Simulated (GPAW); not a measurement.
Nb:

```xyz
1
Lattice="-1.6640 1.6640 1.6640 1.6640 -1.6640 1.6640 1.6640 1.6640 -1.6640" Properties=species:S:1:pos:R:3 pbc="T T T"
Nb    0.0000    0.0000    0.0000
```

- Program: GPAW 26.7.0
- Task: relaxation of cell and atoms
- Functional: PBE
- Dispersion: D3(BJ)
- Potentials or basis: GPAW PAW data sets (gpaw-data 1.2.1)
- Cutoff: 600 eV
- Basis: pw
- k mesh: 11 × 11 × 11
- Occupations: fermi-dirac, width 0.05 eV
- Spin: no spin polarisation

At the start: pressure -9.3 GPa; volume 18.43 Å³/atom.

Problem. Where does the relaxation end?

Solution. Over 14 steps the energy falls by 29.4 meV/atom and the volume is 17.43 Å³/atom (-5.4 %); space group Im-3m (No. 229, to 0.05 Å).

The path:
| step | energy change (eV) | largest force (eV/Å) | pressure (GPa) | volume (Å³) |
| --- | --- | --- | --- | --- |
| 1 | 0.0000 | 0.0000 | -9.25 | 18.43 |
| 2 | -0.0241 | 0.0000 | -4.21 | 17.85 |
| 3 | -0.0247 | 0.0000 | 3.96 | 17.05 |
| 4 | -0.0260 | 0.0000 | 3.36 | 17.10 |
| 5 | -0.0278 | 0.0000 | 2.27 | 17.20 |
| 6 | -0.0291 | 0.0000 | 0.87 | 17.33 |
| 7 | -0.0293 | 0.0000 | -0.63 | 17.48 |
| 8 | -0.0293 | 0.0000 | -0.60 | 17.48 |
| 9 | -0.0294 | 0.0000 | -0.56 | 17.47 |
| 10 | -0.0294 | 0.0000 | -0.50 | 17.47 |
| 11 | -0.0294 | 0.0000 | -0.41 | 17.46 |
| 12 | -0.0294 | 0.0000 | -0.31 | 17.45 |
| 13 | -0.0294 | 0.0000 | -0.21 | 17.44 |
| 14 | -0.0294 | 0.0000 | -0.09 | 17.43 |

Final structure:
```
CELL_PARAMETERS angstrom
-1.63323 1.63323 1.63323
1.63323 -1.63323 1.63323
1.63323 1.63323 -1.63323
ATOMIC_POSITIONS crystal
Nb 0.00000 0.00000 0.00000
```

Caveat: the real-space grid changes only in steps as the cell moves; pairwise dispersion overbinds metals, which lowers pressure and volume.

Timing: the PBE+D3(BJ) cell relaxation behind this took 89 s of wall time on one thread of Arm Neoverse V1. The host was shared, so the time is rough.
